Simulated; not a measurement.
The system is MnS.

```
CELL_PARAMETERS angstrom
0.00000 2.60450 2.60450
2.60450 0.00000 2.60450
2.60450 2.60450 0.00000
ATOMIC_POSITIONS crystal
Mn 0.00000 0.00000 0.00000
S 0.50000 0.50000 0.50000
```

Base run:

- Program: an electronic-structure code
- Functional: PBEsol
- Potentials or basis: all-electron LAPW, scalar-relativistic
- Cutoff: 217 eV
- Density cutoff: 867 eV
- Basis error allowed: 0.001 eV/atom
- k mesh: 9 × 9 × 9
- Occupations: fermi-dirac, width 0.05 eV
- Spin: collinear spin, ferromagnetic start
- Starting moments: [4.0, 0.0] μB

Its results: band gap on the k mesh none (metal or under the smearing width); pressure -7.3 GPa; net moment 4.69 μB per cell; site moments Mn +4.41; S +0.14 μB.

After a change of settings the same cell gave: band gap on the k mesh 1.07 eV, indirect (least direct gap 3.02 eV); pressure 3.1 GPa; net moment 5.00 μB per cell; site moments Mn +4.78; S +0.07 μB. Which change was it?
A. hubbard terms from none to Mn d U = 6 eV
B. functional from PBEsol to PBE; occupations from fermi-dirac, width 0.05 eV to gaussian, width 0.03 eV
C. functional from PBEsol to PBE; k mesh from 9 × 9 × 9 to 7 × 7 × 7

A.

The U term pushes filled and empty states of the shell apart.

Caveats: a cell with one magnetic atom can't hold antiferromagnetic order, which such compounds often take; semilocal functionals often make such compounds metallic where correlation or magnetic order opens a gap, which also shifts bond lengths (some runs); the magnetic state may not be the lowest (some runs); U is the effective U less J, on atomic orbitals that reach past the spheres (some runs); an odd mesh through Γ misses points on the zone boundary, where band edges often lie (some runs).

Not every run made on this cell is shown here.

Cost: 14 timed runs behind this (inputs of 2 atoms) took 4 to 26 s of wall time each (median 9.7 s), on 2 threads of various Arm Neoverse and Intel Xeon processors. Of these: PBE single point (7 runs), 6.3 to 9.8 s each; LDA band structure, 10 s; PBEsol band structure, 11 s. Launch command: `dft run input.yaml --threads 2 --pin off --max-ram 6144MiB --backend cpu --events-out ev --progress --plain --runs-dir out`. The times give a sense of scale, and aren't a controlled comparison. The hosts were shared, and the program was a development build.
